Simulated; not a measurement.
Computed properties of CdBr₂

```
Cd Br
1.0
     1.97500    1.14027    6.22333
    -1.97500    1.14027    6.22333
     0.00000   -2.28053    6.22333
Cd Br
1 2
Direct
  0.00000 0.00000 0.00000
  0.25000 0.25000 0.25000
  0.75000 0.75000 0.75000
```

Atom numbers follow the list: Cd1, Br2, Br3.

Conventional cell: a = 3.950 Å, b = 3.950 Å, c = 18.670 Å, α = 90.00°, β = 90.00°, γ = 120.00°. Cd (atom 1) has 6 Br at 2.76 Å as nearest neighbours. Around Br (atom 2) lie 3 Cd at 2.76 Å.

The cell is COD entry 9009124, as deposited and not checked against the literature; nothing was relaxed. Its inner coordinates are ideal values, not refined ones.

Methods: DFT, PBE, all-electron LAPW, scalar-relativistic; DFT, PBE, PAW with the program's default frozen-core files, scalar-relativistic.

For LAPW: a Γ-centred 7×7×7 k mesh, Fermi–Dirac smearing of 0.02 eV, basis error target 1 meV/atom, no spin polarisation. PAW takes a cutoff of 420 eV at this cell. The runs share mesh, smearing and spin set-up. Values come from LAPW unless marked.

```json
{"Smallest direct gap on the path": "3.06 eV", "Bader charges (from the PAW run)": "Cd1 +0.98, Br2 -0.49 e", "Pressure at this cell": "3.41 GPa", "Band gap": "2.88 eV, indirect from the line Γ–S0 (0.345, -0.345, 0) to Γ", "Stress xx, yy, zz (compression positive)": "3.48, 3.48, 3.27 GPa", "Volume per atom": "189.2 bohr³"}
```

Problem. Löwdin charges (with 0.20 e of the cell spilling out of the atomic basis, so their sizes and signs hang on that basis): what does the calculation give?

Solution. Cd1 1.27, Br2 -0.54 e.

Problem. Predict this quantity. Largest force.

Solution. 0.228 eV/Å on Br2.

Of two timed runs behind this (inputs of 3 atoms), the shorter took 27 s of wall time and the longer 51 s, on one thread (processor not recorded). The program was a development build.
